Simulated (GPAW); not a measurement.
A run of GPAW 26.7.0:

File run.py:

```python
from ase.filters import FrechetCellFilter
from ase.io import read, write
from ase.optimize import LBFGS
from gpaw import GPAW, PW

atoms = read('HfS2.xyz')

calc = GPAW(mode=PW(600),
            xc='MGGA_X_TASK+LDA_C_PW',
            kpts={'size': (6, 6, 3), 'gamma': True},
            occupations={'name': 'fermi-dirac', 'width': 0.05},
            nbands=24,
            convergence={'density': 1e-06, 'energy': 1e-06, 'eigenstates': 1e-10},
            maxiter=150,
            txt='gpaw.txt')
atoms.calc = calc
opt = LBFGS(FrechetCellFilter(atoms), trajectory='relax.traj', logfile='-')
done = opt.run(fmax=0.01, steps=100)
calc.write('gs.gpw')
write('result.traj', atoms)
print('Converged:', done)
print('Cell:', atoms.cell.cellpar().round(4))
print('Volume:', round(atoms.get_volume(), 4))
print(atoms.get_scaled_positions().round(5))
```

File HfS2.xyz:

```xyz
3
Lattice="3.6396641800 0.0000000000 0.0000000000 -1.8198320900 3.1520416411 0.0000000000 0.0000000000 0.0000000000 6.0555624700" Properties=species:S:1:pos:R:3 pbc="T T T"
Hf     0.0000000000      0.0000000000      0.0000000000
S     -0.0000000002      2.1013610942      1.4294031071
S      1.8198320902      1.0506805469      4.6261593629
```

Potentials or basis: GPAW PAW data sets (gpaw-data 1.2.1), pw.

Command:

```console
$ OMP_NUM_THREADS=1 python run.py
```

Hardware: 1 thread of Arm Neoverse V2, with other jobs on the host.

How long does it take, and how much memory?

Run time: 26 min on 1 thread of Arm Neoverse V2, with other jobs on the host, peak memory 1.8 GiB. Counts: scf iterations 270, plane waves 2331, bands 24, k points 17, ion steps 16.
